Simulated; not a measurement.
Below is a relaxed structure of Zr3O. The cell was found from a structure generator's guess, not taken from experiment.

The calculation used DFT PBE, scalar-relativistic, plane waves, PAW. Cutoff 420 eV, Γ-centred mesh, Gaussian smearing, no spin polarisation.

```cif
data_structure
_symmetry_space_group_name_H-M 'P 1'
_symmetry_Int_Tables_number 1
_cell_length_a 5.5328
_cell_length_b 5.5328
_cell_length_c 5.5328
_cell_angle_alpha 145.452
_cell_angle_beta 130.559
_cell_angle_gamma 61.714
_cell_volume 72.22
loop_
_atom_site_label
_atom_site_type_symbol
_atom_site_fract_x
_atom_site_fract_y
_atom_site_fract_z
_atom_site_occupancy
Zr1 Zr 0.66251 0.16251 0.50000 1
Zr2 Zr 0.33749 0.83749 0.50000 1
Zr3 Zr 0.00000 0.50000 0.50000 1
O1 O 0.50000 0.50000 0.00000 1
```

Energies over the elements count from the elements' standard structures at the same level (O₂ as a molecule), with no fitted energy shifts.

**Question.** What space group does it have?

**Answer.** Immm (No. 71). Conventional cell: a = 3.286 Å, b = 4.628 Å, c = 9.499 Å. Zr on a site of symmetry mm2 is surrounded by 2 O at 2.25 Å and 12 Zr at 3.09–3.29 Å; Zr on a site of symmetry mmm has 2 O at 2.31 Å and 12 Zr at 3.21–3.29 Å; O has 6 Zr at 2.25–2.31 Å.

**Question.** How far does it lie from the elements in energy?

**Answer.** −1.33 eV/atom.

**Question.** Is it a metal?

**Answer.** Yes, bands cross the Fermi level on the 18×18×18 mesh.

The last run used an 18×18×18 mesh for its 4-atom cell and Gaussian smearing of 0.10 eV. A structure relaxed within its symmetry needn't be a true minimum. Another cell of Zr3O relaxed alike, in P6_322 (a cell as deposited in COD), lies 60 meV/atom lower, so this cell isn't the stable form at this level.

Wall times, where recorded: PBE single point (2 runs, 4 atoms), 5.2 to 18 s each; PBE cell relaxation (3 runs, 4 to 8 atoms), 1.7 to 8.6 min each. They ran on one thread of Arm Neoverse V2. Launch command: `dft run input.yaml --threads 1 --pin off --max-ram 2560MiB --backend cpu --events-out ev --progress --plain --runs-dir out`. This isn't a like-for-like benchmark. The hosts were shared, so the times are rough. The program was a development build.
